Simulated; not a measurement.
**ZrO2 with an O vacancy: Gradients around a point defect**

Defect: an O vacancy, cell charge +2, 23 atoms; a supercell of ZrO2 (baddeleyite type, P2_1/c) built from an entry of the Crystallography Open Database (COD; perhaps a calculated or model structure), with the ions relaxed around the defect (PBE).

```cif
data_structure
_symmetry_space_group_name_H-M 'P 1'
_symmetry_Int_Tables_number 1
_cell_length_a 7.4431
_cell_length_b 6.7908
_cell_length_c 7.3194
_cell_angle_alpha 63.543
_cell_angle_beta 65.376
_cell_angle_gamma 61.690
_cell_volume 281.52
loop_
_atom_site_label
_atom_site_type_symbol
_atom_site_fract_x
_atom_site_fract_y
_atom_site_fract_z
_atom_site_occupancy
Zr1 Zr 0.96689 0.22715 0.05980 1
Zr2 Zr 0.48527 0.72779 0.54766 1
Zr3 Zr 0.05125 0.23730 0.48748 1
Zr4 Zr 0.56995 0.72258 0.98296 1
Zr5 Zr 0.50213 0.28118 0.45931 1
Zr6 Zr 0.01540 0.77962 0.94353 1
Zr7 Zr 0.46188 0.27550 0.01418 1
Zr8 Zr 0.94627 0.76610 0.50757 1
O9 O 0.39227 0.09086 0.36317 1
O10 O 0.88929 0.58888 0.86614 1
O11 O 0.85795 0.15881 0.39183 1
O12 O 0.36776 0.65972 0.89376 1
O13 O 0.13685 0.36626 0.11292 1
O14 O 0.60366 0.91366 0.64356 1
O15 O 0.64256 0.34582 0.11151 1
O16 O 0.13081 0.84466 0.61491 1
O17 O 0.80784 0.56470 0.48351 1
O18 O 0.00237 0.13361 0.81140 1
O19 O 0.48874 0.64646 0.30397 1
O20 O 0.18457 0.44616 0.49764 1
O21 O 0.67838 0.95274 0.99267 1
O22 O 0.47683 0.36452 0.70493 1
O23 O 0.03689 0.86383 0.17829 1
```

Atom numbers follow the list; atoms alike are taken as one site, whose name carries the number of the first.

The vacancy sits at fractional position (0.3042, 0.0421, 0.0273).

Method: Kohn–Sham DFT, PBE, plane waves and PAW, scalar-relativistic, 420 eV cutoff, Γ-centred 3×3×3 k-points, Fermi–Dirac smearing 0.01 eV, cell charge +2.

Conventions: |V_zz| ≥ |V_yy| ≥ |V_xx|, η = (V_xx − V_yy)/V_zz, C_Q = eQV_zz/h.

Moments used: Q(91Zr) = -176.0 mb; Q(17O) = -25.58 mb.

The last gradient column comes from a run on the pure host: its own cell of 12 atoms at the same lattice, PBE, 5×5×5 k-points, ions relaxed with PBE. Small differences can come from the two k-meshes. Its pressure is 5 GPa.

Question: What gradients do the nuclei at and around the defect feel?

Answer: The run is not spin-polarised.

```csv
site,atoms alike,distance (Å),V_zz (10²¹ V/m²),η,C_Q (MHz),V_zz (η) in the pure host
Zr1,1,2.17,17.60,0.28,-74.9,5.39 (0.13)
Zr4,1,2.18,19.98,0.09,-85.0,5.39 (0.13)
O13,1,2.18,2.15,0.54,-1.33,1.09 (0.74)
Zr7,1,2.33,-11.73,0.94,49.9,5.39 (0.13)
O23,1,2.43,1.82,0.80,-1.13,1.02 (0.80)
O21,1,2.48,3.13,0.78,-1.93,1.02 (0.80)
Zr2,1,3.90,4.18,0.41,-17.8,5.39 (0.13)
O17,1,5.00,0.61,1.00,-0.380,1.02 (0.80)
```

The nearest sites are listed, then the nearest (where missing) and the farthest of each element: 8 of 23 sites, with |V_zz| up to 8.02 on the others.

Against the pure host, among the host's own atoms, the gradient tensor moves most on Zr4 at 2.18 Å, by 22.1 along its most changed direction (V_zz from 5.39 to 19.98, now along another axis); on O17, the farthest listed (5.00 Å), it moves by 1.23. On Zr4, O13, Zr7, O23 and O17 the largest value lies along another axis than in the host, so the two V_zz can't be compared directly.

The defect repeats with the cell of 23 atoms, so it feels its images. Zr2 and O17 lie about as near to a second image as to the first, so V_zz and η there (zeros too) aren't those beside a lone defect. A uniform background compensates the cell's charge. Without spin–orbit coupling (the program notes it for Zr) the gradients can shift by some per cent, and by up to a factor of two, as the program warns. The cell keeps the host's lattice, and with the defect in it the PBE pressure is 9 GPa (in a charged cell this depends on the convention for the mean potential). Where η is near 1 the sign of V_zz means little.

Of two timed runs behind this (inputs of 12 to 23 atoms), the shorter took 3.2 min of wall time and the longer 3.6 min, on one thread of AMD EPYC 9R45 (Zen 5) or Arm Neoverse N1. Launch command: `dft run input.yaml --threads 1 --pin off --max-ram 3072MiB --backend cpu --events-out ev --progress --plain --runs-dir out`. The machines were shared with other jobs. The program was a development build.
